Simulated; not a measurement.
# HfRu: straining the crystal, biaxial strain in the a-b plane

One table from this session's results is given with a row withheld; the runs are named, their logs left out.

Program: an electronic-structure code. Level of theory: DFT PBEsol, scalar-relativistic, plane waves, PAW. These are calculated values, not measurements.

2 further runs of the same task are left out: 2 set aside as unsound or not needed.

## The starting structure

Symmetry: Pm-3m, No. 221, cubic system. The conventional cell has a = 3.209 Å, b = 3.209 Å, c = 3.209 Å, α = 90.00°, β = 90.00°, γ = 90.00°. Around Hf (site symmetry m-3m) lie 8 Ru at 2.78 Å. Around Ru (site symmetry m-3m) lie 8 Hf at 2.78 Å.

As a file:

```cif
data_structure
_symmetry_space_group_name_H-M 'P 1'
_symmetry_Int_Tables_number 1
_cell_length_a 3.2088
_cell_length_b 3.2088
_cell_length_c 3.2088
_cell_angle_alpha 90.000
_cell_angle_beta 90.000
_cell_angle_gamma 90.000
_cell_volume 33.04
loop_
_atom_site_label
_atom_site_type_symbol
_atom_site_fract_x
_atom_site_fract_y
_atom_site_fract_z
_atom_site_occupancy
Hf1 Hf 0.00000 0.00000 0.00000 1
Ru1 Ru 0.50000 0.50000 0.50000 1
```

This cell was relaxed beforehand with the same method: volume 16.52 Å³/atom, gap on the mesh none (metal).

The unstrained cell was computed beforehand with the same settings: E(σ→0) = -21416.0481 eV for 2 atoms, gap none (metal).

Set-up of the first run:

Contents of input.yaml:

```yaml
crystal:
  lattice:
    - [3.1766801301, 0.0, 0.0]
    - [0.0, 3.1766801301, 0.0]
    - [0.0, 0.0, 3.228020415]
  atoms:
    - { symbol: Hf, position: [0.0, 0.0, 0.0] }
    - { symbol: Ru, position: [0.5, 0.5, 0.5] }
basis:
  ecutwfc: 420
kpoints:
  mp_grid: { grid: [16, 16, 16] }
hamiltonian:
  xc: pbesol
scf:
  occupations: { method: gaussian, width: 0.1 }
output:
  forces: true
  stress: true
  eigenvalues: true
relax:
  adjacent_minimum: "off"
  f_tol: 0.008
  max_steps: 40
  cell: { stress_tol: 0.015, fix: [a, b, gamma] }
```

Command:

```bash
$ dft run input.yaml --threads 1 --pin off --max-ram 2560MiB --backend cpu --events-out ev --progress --plain --runs-dir out
```

Steps of the session up to this table: The cell strained by -1.0 %; Strain +1.0 %; At -2.0 %; Strain +2.0 %; The cell strained by -3.0 %; The cell strained by +3.0 %.

One table of the session follows, with a row left open; its other results are not shown here.

Lengths are those of the vectors of the cell that was run; stresses in GPa:

```
strain (%)  ΔE (meV/atom)  a (Å)  b (Å)  c (Å)
      -3.0           42.7  3.113  3.113  3.277
      -2.0           18.7  3.145  3.145  3.251
      -1.0            4.5  3.177  3.177  3.229
      +0.0            0.0  3.209  3.209  3.209
      +1.0              ?      ?      ?      ?
      +2.0           17.9  3.273  3.273  3.173
      +3.0           39.5  3.305  3.305  3.157
```

Estimate the missing values for strain (%) = +1.0.

Worked estimate for «ΔE (meV/atom)». A straight line through the neighbours (0.0, 0.0) and (2.0, 17.9) gives 0.0 + (17.9 − 0.0) × (1.0 − 0.0) / (2.0 − 0.0) = 8.9; a parabola fitted to 4 rows on both sides gives 4.6.

**Answer.** ΔE (meV/atom): 4.6; a (Å): 3.241; b (Å): 3.241; c (Å): 3.190. In «ΔE (meV/atom)» the line misses by +4.3 and the parabola by 0.0.

ΔE is over the unstrained cell. Stress in GPa, positive in compression, on the Cartesian axes of the input. 

Wall time of the runs with 2 atoms in the input: PBEsol single point, 7.7 s; PBEsol cell relaxation (7 runs), 29 s to 1.7 min each. They ran on one thread of Arm Neoverse V1 or Arm Neoverse V2. This isn't a like-for-like benchmark. The hosts were shared, so the times are rough. The program was a development build.
